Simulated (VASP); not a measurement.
# HgSe (F-43m) in VASP: a series of runs

One crystal, HgSe, is run at these levels: PW91, AM05, PBE, HSEsol; tasks: relaxation of cell and atoms, single point.

Everything below comes from runs of VASP 6.6.1. Logs are shortened: lines on timing, memory, paths and dates and some standing lists are left out, and cuts for length are marked.

**1. The crystal as given**

The structure is cubic, space group F-43m (No. 216). The conventional cell has a = 6.078 Å, b = 6.078 Å, c = 6.078 Å, α = 90.00°, β = 90.00°, γ = 90.00°. Around Hg (site symmetry -43m) lie 4 Se at 2.63 Å. Se (site symmetry -43m) is surrounded by 4 Hg at 2.63 Å.

**2. Relaxation of cell and atoms, PW91**

The input, INCAR:

```
SYSTEM = HgSe
  PREC = Accurate
  ENCUT = 600
  EDIFF = 1E-7
  ISMEAR = -1
  SIGMA = 0.05
  LREAL = .False.
  LASPH = .True.
  NELM = 80
  ALGO = Normal
  ISIF = 3
  LWAVE = .False.
  LCHARG = .False.
  GGA = 91
  IBRION = 2
  NSW = 60
  EDIFFG = -0.01
```

The input, KPOINTS:

```
Automatic mesh
0
Gamma
  8 8 8
  0 0 0
```

The input, POSCAR:

```
HgSe
1.0
    0.0000000000      3.0390000000      3.0390000000
    3.0390000000      0.0000000000      3.0390000000
    3.0390000000      3.0390000000      0.0000000000
Hg Se
1 1
Direct
    0.0000000000      0.0000000000      0.0000000000
    0.7500000000      0.7500000000      0.7500000000
```

Potentials or basis: VASP PAW PBE potentials, release 64 (Hg, Se).

On the command line:

```console
cat potpaw_PBE.64/Hg/POTCAR potpaw_PBE.64/Se/POTCAR > POTCAR
mpirun -np 1 vasp_std > vasp.out
```

OUTCAR:

```text
SYSTEM = HgSe
   PREC = Accurate
   ENCUT = 600
   EDIFF = 1E-7
   ISMEAR = -1
   LREAL = .False.
   LASPH = .True.
   NELM = 80
   ISIF = 3
   GGA = 91
   IBRION = 2
   NSW = 60
   EDIFFG = -0.01

 ion  position               nearest neighbor table
   1  0.000  0.000  0.000-   2 2.63   2 2.63   2 2.63   2 2.63
   2  0.750  0.750  0.750-   1 2.63   1 2.63   1 2.63   1 2.63

  LATTYP: Found a face centered cubic cell.
 ALAT       =     6.0780000000

  Lattice vectors:

 A1 = (   0.0000000000,   3.0390000000,   3.0390000000)
 A2 = (   3.0390000000,   0.0000000000,   3.0390000000)
 A3 = (   3.0390000000,   3.0390000000,   0.0000000000)

Analysis of symmetry for initial positions (statically):
=====================================================================
 Subroutine PRICEL returns:
 Original cell was already a primitive cell.

 Routine SETGRP: Setting up the symmetry group for a
 face centered cubic supercell.

 Subroutine GETGRP returns: Found 24 space group operations
 (whereof 24 operations were pure point group operations)
 out of a pool of 48 trial point group operations.

The static configuration has the point symmetry T_d .

Analysis of symmetry for dynamics (positions and initial velocities):
=====================================================================
 Subroutine PRICEL returns:
 Original cell was already a primitive cell.

 Routine SETGRP: Setting up the symmetry group for a
 face centered cubic supercell.

 Subroutine GETGRP returns: Found 24 space group operations
 (whereof 24 operations were pure point group operations)
 out of a pool of 48 trial point group operations.

The dynamic configuration has the point symmetry T_d .

 Subroutine INISYM returns: Found 24 space group operations
 (whereof 24 operations are pure point group operations),
 and found     1 'primitive' translations

----------------------------------------------------------------------------------------

                                     Primitive cell

  volume of cell :      56.1335

  direct lattice vectors                    reciprocal lattice vectors
     0.000000000  3.039000000  3.039000000    -0.164527805  0.164527805  0.164527805
     3.039000000  0.000000000  3.039000000     0.164527805 -0.164527805  0.164527805
     3.039000000  3.039000000  0.000000000     0.164527805  0.164527805 -0.164527805

  length of vectors
     4.297795016  4.297795016  4.297795016     0.284970518  0.284970518  0.284970518

  position of ions in fractional coordinates (direct lattice)
     0.000000000  0.000000000  0.000000000
     0.750000000  0.750000000  0.750000000

  ion indices of the primitive-cell ions
[... 101 lines left out ...]
   LHFCALC =     F    Hartree Fock is set to
   AEXX    =    0.0000 exact exchange contribution
   IVDW    =     0    specifies the selected vdW correction
   LEPSILON=     F    determine dielectric tensor
   LRPA    =     F    only Hartree local field effects (RPA)
 conjugate gradient relaxation of ions
 non-spin polarized calculation
  energy-cutoff  :      600.00
  volume of cell :       56.13
 maximum number of plane-waves:      1895
 NGX is ok and might be reduce to    36
   NGX = 17   NGY = 17   NGZ = 17

--------------------------------------- Ionic step        1  -------------------------------------------

 number of electron      17.9999998 magnetization

 Free energy of the ion-electron system (eV)
  ---------------------------------------------------
  ext. energy  EPLUGINS =         0.00000000
  ---------------------------------------------------
  free energy    TOTEN  =        -4.06863329 eV

  energy without entropy =       -4.06803432  energy(sigma->0) =       -4.06833381

------------------------ aborting loop because EDIFF is reached ----------------------------------------

  FORCE on cell =-STRESS in cart. coord.  units (eV):
  Direction    XX          YY          ZZ          XY          YZ          ZX
  --------------------------------------------------------------------------------------
  -------------------------------------------------------------------------------------
  Total        1.8135082      1.8135082      1.8135082     -0.0000000     -0.0000000     -0.0000000
  in kB       51.7616367     51.7616367     51.7616367     -0.0000000     -0.0000000     -0.0000000
  external PRESSURE =      51.7616367 kB  Pullay stress =       0.0000000 kB
[... 59 lines left out ...]
--------------------------------------- Ionic step        3  -------------------------------------------

 number of electron      18.0000002 magnetization

 Free energy of the ion-electron system (eV)
  ---------------------------------------------------
  ext. energy  EPLUGINS =         0.00000000
  ---------------------------------------------------
  free energy    TOTEN  =        -4.15018719 eV

  energy without entropy =       -4.14950840  energy(sigma->0) =       -4.14984779

 E-fermi :   0.9355     XC(G=0):  -8.6839

 val. band max:        0.8695810902   @ k =   0.0000   0.0000   0.0000
 cond. band min:       1.4182801566   @ k =   0.1250   0.0000   0.0000
 fundamental gap:      0.5486990665
 Fermi energy:         0.9355167691

 k-point     1 :       0.0000    0.0000    0.0000
  band No.  band energies     occupation
      1     -11.9789      2.00000
      2      -5.8028      2.00000
      3      -5.8028      2.00000
      4      -5.8028      2.00000
      5      -5.2051      2.00000
      6      -5.2051      2.00000
      7      -0.1830      2.00000
      8       0.8696      1.57794
      9       0.8696      1.57794
     10       0.8696      1.57794
     11       6.4513      0.00000
     12       6.4513      0.00000
     13       6.4513      0.00000
[... 354 lines left out ...]
  band No.  band energies     occupation
      1     -11.5345      2.00000
      2      -5.6142      2.00000
      3      -5.5730      2.00000
      4      -5.2390      2.00000
      5      -5.1867      2.00000
      6      -4.8781      2.00000
      7      -3.8779      2.00000
      8      -1.1501      2.00000
      9      -0.3907      2.00000
     10       3.3551      0.00000
     11       6.2617      0.00000
     12       7.0684      0.00000
     13       8.4588      0.00000

 [... further k-points ...]

------------------------ aborting loop because EDIFF is reached ----------------------------------------

  FORCE on cell =-STRESS in cart. coord.  units (eV):
  Direction    XX          YY          ZZ          XY          YZ          ZX
  --------------------------------------------------------------------------------------
  -------------------------------------------------------------------------------------
  Total        0.0065614      0.0065614      0.0065614      0.0000000      0.0000000     -0.0000000
  in kB        0.1704893      0.1704893      0.1704893      0.0000000      0.0000000     -0.0000000
  external PRESSURE =       0.1704893 kB  Pullay stress =       0.0000000 kB
[... 17 lines left out ...]
  FREE ENERGIE OF THE ION-ELECTRON SYSTEM (eV)
  ---------------------------------------------------
  free  energy   TOTEN  =        -4.1501871874 eV

  energy  without entropy=       -4.1495083970  energy(sigma->0) =       -4.14984779

 reached required accuracy - stopping structural energy minimisation
```

OSZICAR:

```text
N       E                     dE             d eps       ncg     rms          rms(c)
DAV:   1     0.121702069866E+03    0.12170E+03   -0.94064E+03   754   0.139E+03
DAV:   2     0.883992707727E+00   -0.12082E+03   -0.11455E+03   849   0.293E+02
DAV:   3    -0.440145933894E+01   -0.52855E+01   -0.52622E+01   894   0.622E+01
[... 31 lines left out ...]
DAV:   5    -0.415016504978E+01    0.14449E-03   -0.11004E-03   814   0.492E-01    0.112E-01
DAV:   6    -0.415018205981E+01   -0.17010E-04   -0.14599E-04   869   0.152E-01    0.177E-02
DAV:   7    -0.415018392814E+01   -0.18683E-05   -0.26699E-06   844   0.221E-02    0.130E-02
DAV:   8    -0.415018717295E+01   -0.32448E-05   -0.40676E-06   834   0.145E-02    0.194E-03
DAV:   9    -0.415018718744E+01   -0.14487E-07   -0.40016E-08   587   0.154E-03
   3 F= -.41501872E+01 E0= -.41498478E+01  d E =-.815539E-01
```

Run time: 76 s. Hardware: 1 thread of Intel Xeon Platinum 8259CL at 2.50GHz (Skylake/Cascade Lake), shared host; peak memory 0.22 GiB.

What came out:

| Property | Result |
| --- | --- |
| Free energy | -4.1502 eV |
| Relaxed volume | 30.83 Å³/atom |
| Relaxed cell | a = 4.434 Å, b = 4.434 Å, c = 4.434 Å, α = 60.00°, β = 60.00°, γ = 60.00° |
| Space group after relaxing (to 0.05 Å) | F-43m (No. 216) |
| Energy gained by relaxing | 40.8 meV/atom |
| Ionic steps | 3 |
| Pressure after relaxing | 0.0 GPa |
| Band gap on the k mesh | none (metal or under the smearing width) |

Step by step:
```csv
step,energy change (eV),largest force (eV/Å),pressure (GPa),volume (Å³)
1,0.0000,0.0000,5.18,56.13
2,-0.0722,0.0000,-1.35,63.83
3,-0.0816,0.0000,0.02,61.66
```

Final structure:
```
Hg Se
1.0
     0.00000    3.13564    3.13564
     3.13564    0.00000    3.13564
     3.13564    3.13564    0.00000
Hg Se
1 1
Direct
  0.00000 0.00000 0.00000
  0.75000 0.75000 0.75000
```

Caveat: the PAW data sets were made with another functional, which shifts forces and pressure a little.

**3. Relaxation of cell and atoms, AM05**

The input, INCAR:

```
SYSTEM = HgSe
PREC = Accurate ; ENCUT = 600
EDIFF = 1E-6 ; ISMEAR = -1
SIGMA = 0.05 ; LREAL = .False.
LASPH = .True. ; NELM = 100
ALGO = Normal ; ISIF = 3
LWAVE = .False. ; LCHARG = .False.
GGA = AM ; IBRION = 2
NSW = 40 ; EDIFFG = -0.02
```

The input, KPOINTS:

```
regular mesh
0
Gamma
  8 8 8
  0 0 0
```

POSCAR is that of step 2.

Potentials or basis: VASP PAW PBE potentials, release 64 (Hg, Se).

On the command line:

```console
cat potpaw_PBE.64/Hg/POTCAR potpaw_PBE.64/Se/POTCAR > POTCAR
mpirun -np 1 vasp_std > vasp.out
```

OUTCAR:

```text
SYSTEM = HgSe
   PREC = Accurate
   ENCUT = 600
   EDIFF = 1E-6
   ISMEAR = -1
   LREAL = .False.
   LASPH = .True.
   NELM = 100
   ISIF = 3
   GGA = AM
   IBRION = 2
   NSW = 40
   EDIFFG = -0.02

 ion  position               nearest neighbor table
   1  0.000  0.000  0.000-   2 2.63   2 2.63   2 2.63   2 2.63
   2  0.750  0.750  0.750-   1 2.63   1 2.63   1 2.63   1 2.63

  LATTYP: Found a face centered cubic cell.
 ALAT       =     6.0780000000

  Lattice vectors:

 A1 = (   0.0000000000,   3.0390000000,   3.0390000000)
 A2 = (   3.0390000000,   0.0000000000,   3.0390000000)
 A3 = (   3.0390000000,   3.0390000000,   0.0000000000)

Analysis of symmetry for initial positions (statically):
=====================================================================
 Subroutine PRICEL returns:
 Original cell was already a primitive cell.

 Routine SETGRP: Setting up the symmetry group for a
 face centered cubic supercell.

 Subroutine GETGRP returns: Found 24 space group operations
 (whereof 24 operations were pure point group operations)
 out of a pool of 48 trial point group operations.

The static configuration has the point symmetry T_d .

Analysis of symmetry for dynamics (positions and initial velocities):
=====================================================================
 Subroutine PRICEL returns:
 Original cell was already a primitive cell.

 Routine SETGRP: Setting up the symmetry group for a
 face centered cubic supercell.

 Subroutine GETGRP returns: Found 24 space group operations
 (whereof 24 operations were pure point group operations)
 out of a pool of 48 trial point group operations.

The dynamic configuration has the point symmetry T_d .

 Subroutine INISYM returns: Found 24 space group operations
 (whereof 24 operations are pure point group operations),
[... 127 lines left out ...]
 conjugate gradient relaxation of ions
 non-spin polarized calculation
  energy-cutoff  :      600.00
  volume of cell :       56.13
 maximum number of plane-waves:      1895
 NGX is ok and might be reduce to    36
   NGX = 17   NGY = 17   NGZ = 17

--------------------------------------- Ionic step        1  -------------------------------------------

 number of electron      17.9999998 magnetization

 Free energy of the ion-electron system (eV)
  ---------------------------------------------------
  ext. energy  EPLUGINS =         0.00000000
  ---------------------------------------------------
  free energy    TOTEN  =        -4.28448595 eV

  energy without entropy =       -4.28388895  energy(sigma->0) =       -4.28418745

------------------------ aborting loop because EDIFF is reached ----------------------------------------

  FORCE on cell =-STRESS in cart. coord.  units (eV):
  Direction    XX          YY          ZZ          XY          YZ          ZX
  --------------------------------------------------------------------------------------
  -------------------------------------------------------------------------------------
  Total        0.8381616      0.8381616      0.8381616     -0.0000000     -0.0000000      0.0000000
  in kB       23.9230333     23.9230333     23.9230333     -0.0000000     -0.0000000      0.0000000
  external PRESSURE =      23.9230333 kB  Pullay stress =       0.0000000 kB
[... 59 lines left out ...]
--------------------------------------- Ionic step        3  -------------------------------------------

 number of electron      18.0000000 magnetization

 Free energy of the ion-electron system (eV)
  ---------------------------------------------------
  ext. energy  EPLUGINS =         0.00000000
  ---------------------------------------------------
  free energy    TOTEN  =        -4.30241870 eV

  energy without entropy =       -4.30178374  energy(sigma->0) =       -4.30210122

 E-fermi :   1.3434     XC(G=0):  -8.8599

 val. band max:        1.2838866218   @ k =   0.0000   0.0000   0.0000
 cond. band min:       1.8639230699   @ k =   0.1250   0.0000   0.0000
 fundamental gap:      0.5800364481
 Fermi energy:         1.3433681293

 k-point     1 :       0.0000    0.0000    0.0000
  band No.  band energies     occupation
      1     -11.8911      2.00000
      2      -5.6561      2.00000
      3      -5.6561      2.00000
      4      -5.6561      2.00000
      5      -4.9803      2.00000
      6      -4.9803      2.00000
      7       0.2723      2.00000
      8       1.2839      1.53335
      9       1.2839      1.53335
     10       1.2839      1.53335
     11       6.7962      0.00000
     12       6.7962      0.00000
     13       6.7962      0.00000
[... 354 lines left out ...]
  band No.  band energies     occupation
      1     -11.3849      2.00000
      2      -5.4489      2.00000
      3      -5.4000      2.00000
      4      -5.0221      2.00000
      5      -4.9611      2.00000
      6      -4.6180      2.00000
      7      -3.7687      2.00000
      8      -0.9213      2.00000
      9      -0.1081      2.00000
     10       3.8484      0.00000
     11       6.6562      0.00000
     12       7.5654      0.00000
     13       8.9936      0.00000

 [... further k-points ...]
[... 5 lines left out ...]
  --------------------------------------------------------------------------------------
  -------------------------------------------------------------------------------------
  Total        0.0029692      0.0029692      0.0029692     -0.0000000      0.0000000      0.0000000
  in kB        0.0811081      0.0811081      0.0811081     -0.0000000      0.0000000      0.0000000
  external PRESSURE =       0.0811081 kB  Pullay stress =       0.0000000 kB
[... 17 lines left out ...]
  FREE ENERGIE OF THE ION-ELECTRON SYSTEM (eV)
  ---------------------------------------------------
  free  energy   TOTEN  =        -4.3024186988 eV

  energy  without entropy=       -4.3017837406  energy(sigma->0) =       -4.30210122

 reached required accuracy - stopping structural energy minimisation
```

OSZICAR:

```text
N       E                     dE             d eps       ncg     rms          rms(c)
DAV:   1     0.121180571385E+03    0.12118E+03   -0.94276E+03   754   0.139E+03
DAV:   2     0.680729405985E+00   -0.12050E+03   -0.11438E+03   849   0.294E+02
DAV:   3    -0.455227739268E+01   -0.52330E+01   -0.52105E+01   894   0.619E+01
[... 25 lines left out ...]
DAV:   3    -0.430280895156E+01    0.39671E-02   -0.12412E-02   779   0.117E+00    0.503E-01
DAV:   4    -0.430245806609E+01    0.35089E-03   -0.10612E-03   804   0.343E-01    0.420E-02
DAV:   5    -0.430241983916E+01    0.38227E-04   -0.37597E-04   804   0.299E-01    0.546E-02
DAV:   6    -0.430241819928E+01    0.16399E-05   -0.54821E-05   839   0.107E-01    0.831E-03
DAV:   7    -0.430241869878E+01   -0.49951E-06   -0.60371E-07   567   0.670E-03
   3 F= -.43024187E+01 E0= -.43021012E+01  d E =-.179327E-01
```

Wall time 70 s (1 thread of Intel Xeon Platinum 8259CL at 2.50GHz (Skylake/Cascade Lake), shared host); peak memory 0.22 GiB.

Results:

| Property | Result |
| --- | --- |
| Free energy | -4.3024 eV |
| Relaxed volume | 29.33 Å³/atom |
| Relaxed cell | a = 4.361 Å, b = 4.361 Å, c = 4.361 Å, α = 60.00°, β = 60.00°, γ = 60.00° |
| Space group after relaxing (to 0.05 Å) | F-43m (No. 216) |
| Energy gained by relaxing | 9.0 meV/atom |
| Ionic steps | 3 |
| Pressure after relaxing | 0.0 GPa |
| Band gap on the k mesh | none (metal or under the smearing width) |

Step by step:
```tsv
step	energy change (eV)	largest force (eV/Å)	pressure (GPa)	volume (Å³)
1	0.0000	0.0000	2.39	56.13
2	-0.0157	0.0000	-0.74	59.61
3	-0.0179	0.0000	0.01	58.65
```

Final structure:
```
Hg Se
1.0
     0.00000    3.08378    3.08378
     3.08378    0.00000    3.08378
     3.08378    3.08378    0.00000
Hg Se
1 1
Direct
  0.00000 0.00000 0.00000
  0.75000 0.75000 0.75000
```

Levels at points of the mesh, in eV from the Fermi level:
```csv
k point,band 6,band 7,band 8,band 9,band 10,band 11,band 12,band 13
"(0.00, 0.00, 0.00)",-6.32,-1.07,-0.06,-0.06,-0.06,5.45,5.45,5.45
"(0.50, 0.00, 0.00)",-6.03,-5.31,-0.96,-0.96,1.03,6.20,6.20,6.90
"(0.50, 0.50, 0.00)",-5.98,-4.98,-2.19,-2.19,2.67,3.06,8.37,9.57
```

Caveat: the PAW data sets were made with another functional, which shifts forces and pressure a little.

**4. Single point, PBE**

The input, INCAR:

```
SYSTEM = HgSe
ALGO = Fast
EDIFF = 1E-7
ENCUT = 450
GGA = PE
ISIF = 2
ISMEAR = 0
LASPH = .True.
LCHARG = .False.
LREAL = .False.
LWAVE = .False.
NELM = 60
PREC = Accurate
SIGMA = 0.02
```

The input, KPOINTS:

```
k-points
0
Gamma
  4 4 4
  0 0 0
```

POSCAR is that of step 3.

Potentials or basis: VASP PAW PBE potentials, release 64 (Hg_sv_GW, Se_GW).

On the command line:

```console
cat potpaw_PBE.64/Hg_sv_GW/POTCAR potpaw_PBE.64/Se_GW/POTCAR > POTCAR
mpirun -np 1 vasp_std > vasp.out
```

It took 24 s on 1 thread of Intel Xeon Platinum 8488C (Sapphire Rapids), shared host; peak memory 0.17 GiB.

Results (log left out):

| Item | Value |
| --- | --- |
| Free energy | -3.9694 eV |
| Pressure | 4.0 GPa |
| Band gap on the k mesh | none (metal or under the smearing width) |

Levels at points of the mesh, in eV from the Fermi level:
| k point | band 10 | band 11 | band 12 | band 13 | band 14 | band 15 | band 16 | band 17 |
| --- | --- | --- | --- | --- | --- | --- | --- | --- |
| (0.00, 0.00, 0.00) | -6.46 | -0.97 | -0.01 | -0.01 | -0.01 | 5.47 | 5.47 | 5.47 |
| (0.50, 0.00, 0.00) | -6.13 | -5.54 | -0.98 | -0.98 | 1.09 | 6.24 | 6.24 | 6.99 |
| (0.50, 0.50, 0.00) | -6.09 | -5.12 | -2.32 | -2.32 | 2.77 | 2.97 | 8.45 | 9.85 |

Caveat: the k mesh is coarse (spacing up to 0.45 Å⁻¹), so the values aren't converged. Spin-orbit coupling is left out, which matters for the levels of Hg.

(Continued in part 2 of 2.)
